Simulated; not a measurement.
# ZrO2 (Fm-3m): notebook

Runs on ZrO2. Level: LDA. Tasks: single point, equation of state.

All numbers are computed with an electronic-structure code; they aren't measurements. Logs are shortened: lines on timing, memory, paths and dates and some standing lists are left out, and cuts for length are marked.

### Step 1. Starting point

Symmetry: Fm-3m, No. 225, cubic system. Conventional cell: a = 5.090 Å, b = 5.090 Å, c = 5.090 Å, α = 90.00°, β = 90.00°, γ = 90.00°. Around Zr (site symmetry m-3m) lie 8 O at 2.20 Å. O (site symmetry -43m) is surrounded by 4 Zr at 2.20 Å.

Measurements of this composition are mostly on another form, of space group No. 14.

### Step 2. Single point, LDA, 10.33 Å³/atom (volume scaled by 0.94)

input.yaml

```yaml
crystal:
  lattice:
    - [0.0, 2.4931178683, 2.4931178683]
    - [2.4931178683, 0.0, 2.4931178683]
    - [2.4931178683, 2.4931178683, 0.0]
  atoms:
    - { symbol: Zr, position: [0.0, 0.0, 0.0] }
    - { symbol: O, position: [0.75, 0.75, 0.75] }
    - { symbol: O, position: [0.25, 0.25, 0.25] }
kpoints:
  mp_grid: { grid: [9, 9, 9] }
scf:
  occupations: { method: fermi_dirac, width: 0.05 }
hamiltonian:
  xc: lda
  pseudopotentials: { kind: all_electron, lapw: { basis_error: 0.002 } }
output:
  forces: true
  stress: true
  eigenvalues: true
```

Potentials or basis: all-electron LAPW, scalar-relativistic.

On the command line:

```
$ dft run input.yaml --threads 2 --pin off --max-ram 6144MiB --backend cpu --events-out ev --progress --plain --runs-dir out
```

What it wrote:

```text
Warning: RAYON_NUM_THREADS=2 ignored (pool sized by the plan → 2); use --threads N
LAPW: plane waves up to 8.893 Å⁻¹, error target 2.0e-3 eV per atom; small_component_spin mean_spin; O in spheres of 1.011 Å, 8 of its electrons in bands, Dirac shells []; Zr in spheres of 1.148 Å, 30 of its electrons in bands, Dirac shells [] (how accurate: hamiltonian.pseudopotentials.lapw.basis_error, Limitations)
Engine: dft, x86_64-unknown-linux-gnu
Pseudopotentials: kind: all_electron
Pseudopotential: Zr, LAPW, valence charge 30, lapw/all_electron/scalar/gaussian/Zr, Koelling and Harmon's equation, gaussian nucleus
Pseudopotential: O, LAPW, valence charge 8, lapw/all_electron/scalar/gaussian/O, Koelling and Harmon's equation, gaussian nucleus
Functional definition: SPW92
  exchange = slater_x
  correlation = pw_c
Crystal: 3 atoms, lattice volume = 30.993 Å³
Basis set: ecut = 301.283917765677 eV, 339 PW (Γ), exchange–correlation at level 2
Bands: 28, of which v1, the nominal top of the filled ones, is band 23 counted from 1 (22 counted from 0)
Symmetry: 48 space group operations
Space group: Fm-3m (ITA 225), of the structure as read, at distance tolerance 3.1e-5 Å
k-points: 35 of 729
Non-local potential: Zr, projectors of the file, none
Non-local potential: O, projectors of the file, none
Initial density: superposition of atomic densities (chi_scale 0.1, normalization cell, long waves kept (reshape's long-wave potential 0.00 eV rms))
Initial wavefunctions: plane waves of lowest kinetic energy (no species holds an atomic orbital)
Functional: x = slater, c = lda
iter 1 solved again at ethr=1.39e-2 eV; its pass at ethr=1.00e-1 eV (dr2=6.40e0 eV) is discarded
SCF iter   1: F=—  HF=-101903.172365 eV  |F-HF|=—  |Δ(HF+E_count)|=         —  Δρ=1.36e-1  dr2=6.40e0  ethr=1.39e-2  ⟨swp⟩=2.0  Hψ=6705  notcnv=0
preconditioner: auto → none  [insulator: Δε(μ)=7.134 eV  Ē_g=19.821 eV  σ=0.050 eV  W_gap=1.00  n_scr=14 (ndim 8)  ℏωp=31.3 eV  f_vac=0.000  D(μ)=0.00/eV (n_scr^D=0)  ε∞_Penn≈3.5]
SCF iter   2: F=—  HF=-101900.472508 eV  |F-HF|=—  |Δ(HF+E_count)|=    2.70e0  Δρ=6.16e-2  dr2=1.25e0  ethr=1.39e-2  ⟨swp⟩=3.0  Hψ=2952  notcnv=0
SCF iter   3: F=—  HF=-101899.000824 eV  |F-HF|=—  |Δ(HF+E_count)|=    1.47e0  Δρ=2.51e-2  dr2=2.18e-1  ethr=2.72e-3  ⟨swp⟩=3.0  Hψ=3221  notcnv=0
SCF iter   4: F=—  HF=-101898.961538 eV  |F-HF|=—  |Δ(HF+E_count)|=         —  Δρ=1.06e-2  dr2=4.72e-2  ethr=4.74e-4  ⟨swp⟩=2.3  Hψ=2991  notcnv=0
the basis was enlarged: its passes take 38.9 KiB over the memory plan, 2 of 2 planned eigensolver slots
SCF iter   5: F=—  HF=-101898.940635 eV  |F-HF|=—  |Δ(HF+E_count)|=   2.09e-2  Δρ=6.20e-3  dr2=1.57e-2  ethr=1.03e-4  ⟨swp⟩=2.0  Hψ=2971  notcnv=0
iter 6 solved again at ethr=1.41e-6 eV; its pass at ethr=3.42e-5 eV (dr2=6.51e-4 eV) is discarded
SCF iter   6: F=—  HF=-101898.932542 eV  |F-HF|=—  |Δ(HF+E_count)|=   8.09e-3  Δρ=1.26e-3  dr2=6.50e-4  ethr=1.41e-6  ⟨swp⟩=2.0  Hψ=4966  notcnv=0
SCF iter   7: F=—  HF=-101898.932177 eV  |F-HF|=—  |Δ(HF+E_count)|=   3.65e-4  Δρ=1.33e-4  dr2=7.09e-6  ethr=1.41e-6  ⟨swp⟩=2.0  Hψ=2800  notcnv=0
SCF iter   8: F=-101898.932173 eV  HF=-101898.932173 eV  |F-HF|=6.95e-8  |Δ(HF+E_count)|=   3.59e-6  Δρ=1.11e-5  dr2=4.39e-8  ethr=1.54e-8  ⟨swp⟩=2.1  Hψ=2805  notcnv=0
SCF 1 converged in 8 iterations: F = -101898.932173 eV  dr2 = 4.39e-8
SCF converged after 8 iterations
Free energy (F): -101898.932173 eV
Harris-Foulkes:  -101898.932173 eV  (|F-HF|=6.95e-8)
Internal energy: -101898.932173 eV  (E = F + TS)
E sigma→0 (E₀):  -101898.932173 eV
Fermi energy:    15.912205 eV
--- Per-component energies (eV) ---
  E_band       = -6029.448656
  E_kinetic    = 105077.206015
  E_xc         = -3447.287377
  E_electrostatic = -203528.850810  (all electrons and nuclei)
  E_smearing   = -0.000000  (= −TS)
  E_closure    = 0.000000  (closes the sum)
  E_atoms      = -101868.713664  (free atoms, spherical and without spin; not in F)
  Σ components = -101898.932173   (vs F -101898.932173, Δ=0.00e0)
  Basis errors (estimates in eV, not in F): energy 7.6e-4 per atom: plane waves 6.8e-4 (4.0e-4 summed), levels above the bands 3.2e-66, relativity 9.6e-9, radial functions 7.3e-5, core shells 2.8e-12; eigenvalues (radial functions only) 3.2e-6; not estimated: angular momenta, meshes, grids; target (lapw.basis_error) 2.0e-3; muffin-tin radii O 1.011 Å, Zr 1.148 Å
--- Forces (eV/Å), atoms counted from 1 ---
  atom   1  Zr    -0.00000000    -0.00000000     0.00000000
  atom   2  O      0.00000000     0.00000000    -0.00000000
  atom   3  O      0.00000000    -0.00000000    -0.00000000
  max |Σ_I F_I| component: 1.39e-17 eV/Å
--- Stress (GPa, compression-positive) ---
        6.888236      -0.000000      -0.000000
       -0.000000       6.888236       0.000000
       -0.000000       0.000000       6.888236
  P = ⅓ Tr σ = 6.8882 GPa (68.882 kbar)
--- Band table (eV; the first three rows and the last of 35) ---
  k-point 0: bands = ["-485.7980", "-485.7980", "-382.2404", "-295.8336", "-295.8336", "-295.8336", "-153.6696", "-153.6696", "-153.6533", "-153.6533", "-153.6533", "-33.3927", "-11.2844", "-11.2844", "-11.2844", "-4.0516", "-1.1417", "8.5438", "8.5438", "8.5438", "13.6286", "13.6286", "13.6286", "17.6009", "17.6009", "21.0325", "24.3576", "24.3576"]
  k-point 1: bands = ["-485.7980", "-485.7980", "-382.2404", "-295.8336", "-295.8336", "-295.8336", "-153.6696", "-153.6696", "-153.6533", "-153.6533", "-153.6533", "-33.3849", "-11.4085", "-11.2956", "-11.2956", "-3.8363", "-1.2964", "8.6745", "8.6745", "8.9284", "13.3247", "13.3732", "13.3732", "17.8773", "17.8773", "21.4210", "23.8475", "24.1420"]
  k-point 2: bands = ["-485.7980", "-485.7980", "-382.2404", "-295.8336", "-295.8336", "-295.8336", "-153.6696", "-153.6696", "-153.6533", "-153.6533", "-153.6533", "-33.3652", "-11.6990", "-11.3236", "-11.3236", "-3.3516", "-1.5902", "9.0077", "9.0077", "9.8648", "12.6734", "12.8963", "12.8963", "18.3385", "18.3385", "21.5123", "23.6301", "23.7029"]
  k-point 34: bands = ["-485.7980", "-485.7980", "-382.2404", "-295.8336", "-295.8336", "-295.8336", "-153.6696", "-153.6696", "-153.6533", "-153.6533", "-153.6533", "-33.3051", "-11.9823", "-11.8369", "-11.5116", "-2.0851", "-1.9389", "8.9815", "9.4575", "11.3877", "11.8314", "12.8588", "13.8190", "18.7268", "18.9892", "21.0509", "21.2308", "22.2409"]
```

It took 7.8 s on 2 threads of Intel Xeon Platinum 8375C at 2.90GHz (Ice Lake), shared host; peak memory 0.33 GiB.

What came out:

| Property | Result |
| --- | --- |
| Free energy | -101898.9322 eV |
| Pressure | 6.9 GPa |
| Band gap on the k mesh | 3.46 eV, indirect (least direct gap 3.97 eV) |

Caveat: an odd mesh through Γ misses points on the zone boundary, where band edges often lie.

### Step 3. Single point, LDA, 10.55 Å³/atom (volume scaled by 0.96)

Changes to input.yaml since step 2:

```diff
@@ -2,5 +2,5 @@
   lattice:
-    - [0.0, 2.4931178683, 2.4931178683]
-    - [2.4931178683, 0.0, 2.4931178683]
-    - [2.4931178683, 2.4931178683, 0.0]
+    - [0.0, 2.5106756148, 2.5106756148]
+    - [2.5106756148, 0.0, 2.5106756148]
+    - [2.5106756148, 2.5106756148, 0.0]
   atoms:
```

Potentials or basis: all-electron LAPW, scalar-relativistic.

On the command line:

```
$ dft run input.yaml --threads 2 --pin off --max-ram 6144MiB --backend cpu --events-out ev --progress --plain --runs-dir out
```

Run time: 9.3 s. Hardware: 2 threads of Intel Xeon Platinum 8375C at 2.90GHz (Ice Lake), shared host; peak memory 0.34 GiB.

It converged, with:

```
Free energy            : -101898.9479 eV
Pressure               : 0.9 GPa
Band gap on the k mesh : 3.41 eV, indirect (least direct gap 3.91 eV)
```

Caveat: an odd mesh through Γ misses points on the zone boundary, where band edges often lie.

### Step 4. Single point, LDA, 10.77 Å³/atom (volume scaled by 0.98)

Changes to input.yaml since step 3:

```diff
@@ -2,5 +2,5 @@
   lattice:
-    - [0.0, 2.5106756148, 2.5106756148]
-    - [2.5106756148, 0.0, 2.5106756148]
-    - [2.5106756148, 2.5106756148, 0.0]
+    - [0.0, 2.5279911663, 2.5279911663]
+    - [2.5279911663, 0.0, 2.5279911663]
+    - [2.5279911663, 2.5279911663, 0.0]
   atoms:
```

On the command line:

```
$ dft run input.yaml --threads 2 --pin off --max-ram 6144MiB --backend cpu --events-out ev --progress --plain --runs-dir out
```

It took 8.9 s on 2 threads of Intel Xeon Platinum 8375C at 2.90GHz (Ice Lake), shared host; peak memory 0.35 GiB.

Results (log left out):

- Free energy: -101898.9400 eV
- Pressure: -4.6 GPa
- Band gap on the k mesh: 3.35 eV, indirect (least direct gap 3.85 eV)

Caveat: an odd mesh through Γ misses points on the zone boundary, where band edges often lie.

### Step 5. Single point, LDA, 10.99 Å³/atom

Changes to input.yaml since step 4:

```diff
@@ -2,5 +2,5 @@
   lattice:
-    - [0.0, 2.5279911663, 2.5279911663]
-    - [2.5279911663, 0.0, 2.5279911663]
-    - [2.5279911663, 2.5279911663, 0.0]
+    - [0.0, 2.5450727058, 2.5450727058]
+    - [2.5450727058, 0.0, 2.5450727058]
+    - [2.5450727058, 2.5450727058, 0.0]
   atoms:
```

On the command line:

```
$ dft run input.yaml --threads 2 --pin off --max-ram 6144MiB --backend cpu --events-out ev --progress --plain --runs-dir out
```

Wall time 7.3 s (2 threads of Intel Xeon Platinum 8375C at 2.90GHz (Ice Lake), shared host); peak memory 0.34 GiB.

It converged, with:

```
Free energy            : -101898.9111 eV
Pressure               : -9.4 GPa
Band gap on the k mesh : 3.30 eV, indirect (least direct gap 3.79 eV)
```

Caveat: an odd mesh through Γ misses points on the zone boundary, where band edges often lie.

### Step 6. Single point, LDA, 11.21 Å³/atom (volume scaled by 1.02)

Changes to input.yaml since step 5:

```diff
@@ -2,5 +2,5 @@
   lattice:
-    - [0.0, 2.5450727058, 2.5450727058]
-    - [2.5450727058, 0.0, 2.5450727058]
-    - [2.5450727058, 2.5450727058, 0.0]
+    - [0.0, 2.5619279831, 2.5619279831]
+    - [2.5619279831, 0.0, 2.5619279831]
+    - [2.5619279831, 2.5619279831, 0.0]
   atoms:
```

Potentials or basis: all-electron LAPW, scalar-relativistic.

On the command line:

```
$ dft run input.yaml --threads 2 --pin off --max-ram 6144MiB --backend cpu --events-out ev --progress --plain --runs-dir out
```

It took 7.2 s on 2 threads of Intel Xeon Platinum 8375C at 2.90GHz (Ice Lake), shared host; peak memory 0.34 GiB.

Results (log left out):

```
Free energy            : -101898.8631 eV
Pressure               : -13.8 GPa
Band gap on the k mesh : 3.24 eV, indirect (least direct gap 3.73 eV)
```

Caveat: an odd mesh through Γ misses points on the zone boundary, where band edges often lie.

### Step 7. Single point, LDA, 11.43 Å³/atom (volume scaled by 1.04)

Changes to input.yaml since step 6:

```diff
@@ -2,5 +2,5 @@
   lattice:
-    - [0.0, 2.5619279831, 2.5619279831]
-    - [2.5619279831, 0.0, 2.5619279831]
-    - [2.5619279831, 2.5619279831, 0.0]
+    - [0.0, 2.5785643453, 2.5785643453]
+    - [2.5785643453, 0.0, 2.5785643453]
+    - [2.5785643453, 2.5785643453, 0.0]
   atoms:
```

On the command line:

```
$ dft run input.yaml --threads 2 --pin off --max-ram 6144MiB --backend cpu --events-out ev --progress --plain --runs-dir out
```

It took 7.1 s on 2 threads of Intel Xeon Platinum 8375C at 2.90GHz (Ice Lake), shared host; peak memory 0.34 GiB.

Results (log left out):

```
Free energy            : -101898.7982 eV
Pressure               : -17.7 GPa
Band gap on the k mesh : 3.19 eV, indirect (least direct gap 3.67 eV)
```

Caveat: an odd mesh through Γ misses points on the zone boundary, where band edges often lie.

### Step 8. Single point, LDA, 11.65 Å³/atom (volume scaled by 1.06)

Changes to input.yaml since step 7:

```diff
@@ -2,5 +2,5 @@
   lattice:
-    - [0.0, 2.5785643453, 2.5785643453]
-    - [2.5785643453, 0.0, 2.5785643453]
-    - [2.5785643453, 2.5785643453, 0.0]
+    - [0.0, 2.5949887648, 2.5949887648]
+    - [2.5949887648, 0.0, 2.5949887648]
+    - [2.5949887648, 2.5949887648, 0.0]
   atoms:
```

On the command line:

```
$ dft run input.yaml --threads 2 --pin off --max-ram 6144MiB --backend cpu --events-out ev --progress --plain --runs-dir out
```

Run time: 6.8 s. Hardware: 2 threads of Intel Xeon Platinum 8375C at 2.90GHz (Ice Lake), shared host; peak memory 0.34 GiB.

Results (log left out):

```yaml
Free_energy: -101898.7180 eV
Pressure: -21.2 GPa
Band_gap_on_the_k_mesh: 3.14 eV, indirect (least direct gap 3.61 eV)
```

Caveat: an odd mesh through Γ misses points on the zone boundary, where band edges often lie.

### Step 9. Equation of state, LDA

Potentials or basis: all-electron LAPW, scalar-relativistic.

This step only gathers the single runs of the series.

What came out:

```
Equilibrium volume                      : 10.58 Å³/atom
Bulk modulus                            : 271 GPa
Pressure derivative of the bulk modulus : 4.2
```

Energy against volume, from the lowest point:
```
volume (Å³/atom)  energy (meV/atom)
          10.331               5.23
          10.551               0.00
          10.770               2.61
          10.990              12.27
          11.210              28.24
          11.430              49.89
          11.650              76.63
```
